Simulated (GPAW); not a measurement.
HgTe:

```
Hg Te
1.0
     2.99252   -3.46693    0.00000
     2.99252    3.46693    0.00000
     0.00000    0.00000    5.79816
Hg Te
2 2
Direct
  0.65695 0.34305 0.25000
  0.34305 0.65695 0.75000
  0.21519 0.78481 0.25000
  0.78481 0.21519 0.75000
```

Measurements of this composition are mostly on another form, of space group No. 216.

| Quantity | Value |
| --- | --- |
| Program | GPAW 26.7.0 |
| Task | relaxation of cell and atoms |
| Functional | PBEsol |
| Dispersion | D3 |
| Potentials or basis | PAW data sets generated in the run's folder for this functional |
| Cutoff | 600 eV |
| Basis | pw |
| k mesh | 4 × 4 × 3 |
| Occupations | fermi-dirac, width 0.05 eV |
| Spin | no spin polarisation |

At the start: pressure -4.4 GPa; volume 30.08 Å³/atom.

Q: Where does the relaxation end?

A: Over 28 steps the energy falls by 68.3 meV/atom and the volume is 26.01 Å³/atom (-13.5 %); space group Cmcm (No. 63, to 0.05 Å).

Step by step:
```
step  energy change (eV)  largest force (eV/Å)  pressure (GPa)  volume (Å³)
   1              0.0000                0.0436           -4.41       120.31
   2             -0.0282                0.0465           -4.09       119.25
   3             -0.1631                0.3504            0.92       107.59
   4             -0.1705                0.2876           -0.09       109.31
   5             -0.1742                0.2726           -0.21       109.39
   6             -0.2233                0.0635           -0.96       108.33
   7             -0.2464                0.0815           -0.50       106.39
   8             -0.1871                0.3266            1.40       101.83
   9             -0.2574                0.0277           -0.21       105.33
  10             -0.2593                0.0192           -0.09       104.97
  11             -0.2610                0.0287            0.06       104.59
  12             -0.2628                0.0355            0.20       104.32
  13             -0.2647                0.0377            0.27       104.22
  14             -0.2653                0.0332            0.18       104.44
  15             -0.2656                0.0292            0.06       104.68
  16             -0.2658                0.0288           -0.04       104.86
  17             -0.2663                0.0250           -0.16       105.07
  18             -0.2672                0.0251           -0.29       105.28
  19             -0.2685                0.0287           -0.35       105.36
  20             -0.2696                0.0353           -0.25       105.18
  21             -0.2700                0.0399           -0.08       104.91
  22             -0.2701                0.0407            0.01       104.76
  23             -0.2701                0.0399            0.08       104.64
  24             -0.2703                0.0361            0.17       104.45
  25             -0.2706                0.0273            0.26       104.20
  26             -0.2715                0.0303            0.27       103.96
  27             -0.2726                0.0191            0.16       103.86
  28             -0.2730                0.0075            0.04       104.02
```

Final structure:
```cif
data_structure
_symmetry_space_group_name_H-M 'P 1'
_symmetry_Int_Tables_number 1
_cell_length_a 4.3893
_cell_length_b 4.3893
_cell_length_c 5.4398
_cell_angle_alpha 90.000
_cell_angle_beta 90.000
_cell_angle_gamma 97.003
_cell_volume 104.02
loop_
_atom_site_label
_atom_site_type_symbol
_atom_site_fract_x
_atom_site_fract_y
_atom_site_fract_z
_atom_site_occupancy
Hg1 Hg 0.64776 0.35224 0.25000 1
Hg2 Hg 0.35224 0.64776 0.75000 1
Te1 Te 0.17131 0.82869 0.25001 1
Te2 Te 0.82869 0.17131 0.74999 1
```

Caveat: the k mesh is coarse (spacing up to 0.36 Å⁻¹), so the values aren't converged; the real-space grid changes only in steps as the cell moves.

The PBEsol+D3 cell relaxation behind this (4 atoms in its input) took 12 min of wall time on one thread of Arm Neoverse V2. The host was shared with other jobs, which can slow a run.
